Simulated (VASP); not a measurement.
# Ta2C: relaxation of cell and atoms with PBE+D3(BJ)

Ta2C:

```xyz
3
Lattice="3.1149 0.0000 0.0000 -1.5574 2.6976 0.0000 0.0000 0.0000 4.9393" Properties=species:S:1:pos:R:3 pbc="T T T"
Ta    0.0000    1.7984    1.2541
Ta    1.5574    0.8992    3.6852
C     0.0000    0.0000    0.0000
```

The cell comes from a database or a generator and needn't be the stable form of this composition.

```json
{
  "Program": "VASP 6.6.1",
  "Task": "relaxation of cell and atoms",
  "Functional": "PBE",
  "Dispersion": "D3(BJ)",
  "Potentials or basis": "VASP PAW PBE potentials, release 64 (Ta_pv, C)",
  "Cutoff": "600 eV",
  "k mesh": "6 × 6 × 4",
  "Occupations": "gaussian, width 0.1 eV",
  "Spin": "no spin polarisation",
  "Dipole correction": "no",
  "Further INCAR settings": "ALGO = Normal; EDIFF = 1e-06; IBRION = 2; EDIFFG = -0.04; NSW = 90; ISIF = 3"
}
```

```yaml
Relaxed_volume: 13.62 Å³/atom
Relaxed_cell: a = 3.095 Å, b = 3.095 Å, c = 4.926 Å, α = 90.00°, β = 90.00°, γ = 120.00°
Space_group_after_relaxing_to_0.05_Å: P-3m1 (No. 164)
Energy_gained_by_relaxing: 3.1 meV/atom
Ionic_steps: 5
Pressure_after_relaxing: 0.0 GPa
Band_gap_on_the_k_mesh: none (metal or under the smearing width)
Dispersion_energy_per_atom: -0.518 eV
```

Step by step:
| step | energy change (eV) | largest force (eV/Å) | pressure (GPa) | volume (Å³) |
| --- | --- | --- | --- | --- |
| 1 | 0.0000 | 0.1610 | -3.78 | 41.50 |
| 2 | 0.0296 | 0.2983 | 9.92 | 39.57 |
| 3 | -0.0080 | 0.2092 | 0.28 | 40.88 |
| 4 | -0.0090 | 0.1104 | -0.16 | 40.86 |
| 5 | -0.0094 | 0.0003 | -0.02 | 40.87 |

Final structure:
```xyz
3
Lattice="3.0952 0.0000 0.0000 -1.5476 2.6805 0.0000 0.0000 0.0000 4.9255" Properties=species:S:1:pos:R:3 pbc="T T T"
Ta    0.0000    1.7870    1.2591
Ta    1.5476    0.8935    3.6664
C     0.0000    0.0000    0.0000
```

Levels at points of the mesh, in eV from the Fermi level:
| k point | band 11 | band 12 | band 13 | band 14 | band 15 | band 16 |
| --- | --- | --- | --- | --- | --- | --- |
| (0.00, 0.00, 0.00) | -3.15 | -0.06 | 0.45 | 0.45 | 1.10 | 1.10 |
| (0.50, 0.00, 0.00) | -3.84 | -1.92 | -0.31 | 3.16 | 3.42 | 4.65 |
| (0.00, 0.00, 0.50) | -2.02 | -1.56 | -0.34 | -0.34 | 2.97 | 2.97 |
| (0.50, 0.00, 0.50) | -2.57 | -1.28 | -1.08 | 1.30 | 1.39 | 4.34 |

Run time: 63 s on 1 thread of Intel(R) Xeon(R) 6975P-C (Granite Rapids), with other jobs on the host, peak memory 0.19 GiB.

Caveat: the k mesh is coarse (spacing up to 0.39 Å⁻¹), so the values aren't converged; pairwise dispersion overbinds metals, which lowers pressure and volume. Spin-orbit coupling is left out, which matters for the levels of Ta.
